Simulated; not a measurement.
# Pt: the effect of functional

Crystal: Pt.

```
Pt
1.0
     2.81481    0.00000    0.00000
    -1.40741    2.43770    0.00000
     0.00000    0.00000    4.88612
Pt
2
Direct
  0.33333 0.66667 0.25000
  0.66667 0.33333 0.75000
```

This isn't the form of Pt at room conditions, which is fcc.

The cell isn't the ideal one: volume scaled by 1.06.

Alike in all runs:

| Item | Value |
| --- | --- |
| Program | unnamed code |
| Task | single point |
| Potentials or basis | all-electron LAPW, scalar-relativistic |
| Cutoff | 261 eV (chosen from the basis error) |
| Basis error allowed | 0.001 eV/atom |
| k mesh | 11 × 11 × 6 |
| Occupations | fermi-dirac, width 0.05 eV |
| Spin | no spin polarisation |

**Question.** One run gave: pressure -26.0 GPa. Which functional did it use?
A. r2SCAN
B. LDA
C. PBEsol

**Answer.** B.

| functional | pressure (GPa) |
| --- | --- |
| LDA | -26.0 |
| PBEsol | -21.6 |
| r2SCAN | -17.6 |

Runs at the PBE level aren't shown here.

Wall time of the runs with 2 atoms in the input: LDA single point, 41 s; PBEsol single point, 45 s; r2SCAN single point, 58 s. They ran on one thread of Intel Xeon at 2.7 GHz. Each time covers all that its run computed. The hosts were shared with other jobs. The program was a development build.
